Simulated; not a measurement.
# Which way does CdCl2 + CaF2 ⇌ CdF2 + CaCl2 run?

Plane-wave DFT with scalar-relativistic PAW potentials, cutoff 420 eV, Γ-centred meshes chosen by cell and gap, Gaussian smearing with energies taken to zero width. Every cell was relaxed (cell and atoms) in a run of its own, within the symmetry of its start. Functional: PBE.

Total energies hold large constants for each element; a whole number of eV per atom of each element is taken off below, which cancels in a balanced reaction.

```tsv
compound	lowest structure computed	structures tried	V (Å³/atom)	gap on mesh (eV)	E (eV per formula unit, common shift removed)
CdCl2	R-3m	3	29.75	3.65	-4.7705
CaF2	Fm-3m	7	13.95	7.14	-10.8108
CdF2	Fm-3m	4	13.72	2.92	-6.1692
CaCl2	Pnnm	4	29.13	5.33	-8.0979
```

Task: Work out the reaction energy at 0 K.

Result: ΔE = E(CdF2) + E(CaCl2) − E(CdCl2) − E(CaF2) = 1.314 eV, or 127 kJ per mole of reaction (219 meV/atom). The left side is lower: Cd takes Cl and Ca takes F. Pauling's electronegativities (Ca 1.0, Cd 1.69; Cl 3.16, F 3.98) would pair Ca with F, the most ionic bond; the result follows that. All four are computed as solids; where they are solids at ordinary conditions entropy changes little. A lower structure that wasn't tried would shift the value, and mixed crystals may lie lower than either side.

Each cell of CdCl2 holds layers, and where no dispersion correction was added their binding is poorly described.

Time and hardware: 4 timed runs behind this (PBE cell relaxation; inputs of 3 to 6 atoms) took 1.3 s to 2.9 min of wall time each, on 1 to 4 threads of various Arm Neoverse and Intel Xeon processors. Launch command of the longest: `dft run input.yaml --threads 1 --pin off --max-ram 2560MiB --backend cpu --events-out ev --progress --plain --runs-dir out`. The hosts were shared, and the program was a development build.
